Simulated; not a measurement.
# BeCo: from pressures at one cell to lattice constants

```cif
data_structure
_symmetry_space_group_name_H-M 'Pm-3m'
_symmetry_Int_Tables_number 221
_cell_length_a 2.6060
_cell_length_b 2.6060
_cell_length_c 2.6060
_cell_angle_alpha 90.000
_cell_angle_beta 90.000
_cell_angle_gamma 90.000
_cell_volume 17.70
loop_
_atom_site_label
_atom_site_type_symbol
_atom_site_symmetry_multiplicity
_atom_site_Wyckoff_symbol
_atom_site_fract_x
_atom_site_fract_y
_atom_site_fract_z
_atom_site_occupancy
Be1 Be 1 a 0.00000 0.00000 0.00000 1
Co1 Co 1 b 0.50000 0.50000 0.50000 1
```

The runs use the primitive cell with vectors (2.606, 0.000, 0.000), (0.000, 2.606, 0.000), (0.000, 0.000, 2.606) Å, to which the k mesh refers.

The structure is cubic, space group Pm-3m (No. 221). Conventional cell: a = 2.606 Å, b = 2.606 Å, c = 2.606 Å, α = 90.00°, β = 90.00°, γ = 90.00°. Be (site symmetry m-3m) is surrounded by 8 Co at 2.26 Å. Co (site symmetry m-3m) is surrounded by 8 Be at 2.26 Å.

The geometry is COD entry 9008806, unchecked; take it as a test cell.

The magnetic state is the one reached from the start moments; no search over orders was made, so it needn't be the ground state.

All-electron LAPW, scalar-relativistic.

The runs use a Γ-centred 14×14×14 k mesh, Fermi–Dirac smearing of 0.05 eV, basis error target 0.5 meV/atom, spin-polarised from start moments Co2 2 μB.

With PBE, a Birch–Murnaghan fit over five volumes gives V0 = 8.71 Å³/atom, B0 = 198.5 GPa and B0′ = 4.21. At the listed cell (8.85 Å³/atom) the functionals give these pressures:

```tsv
functional	P (GPa)
PBE	-3.00
LDA	-15.72
PBEsol	-9.14
r²SCAN	-7.23
```

Problem. Taking the stiffness at this cell, B = B0 + B0′P = 185.9 GPa, to hold for all functionals, estimate each one's zero-pressure volume for this shape.

Solution. Murnaghan's form from the cell, V0 = V (1 − B0′P/B)^(−1/B0′), gives LDA 8.23, PBEsol 8.46, r²SCAN 8.54 Å³/atom, against 8.71 for PBE; in length, LDA -1.9 %, PBEsol -1.0 %, r²SCAN -0.7 % from PBE. Each functional's own stiffness differs, by 20 to 30 % at times, and the shifts of volume are uncertain by as much.

Time and hardware: 8 timed runs behind this (inputs of 2 atoms) needed 30 to 80 s of wall time each (median 35 s), on one thread (processor not recorded). The program was a development build.
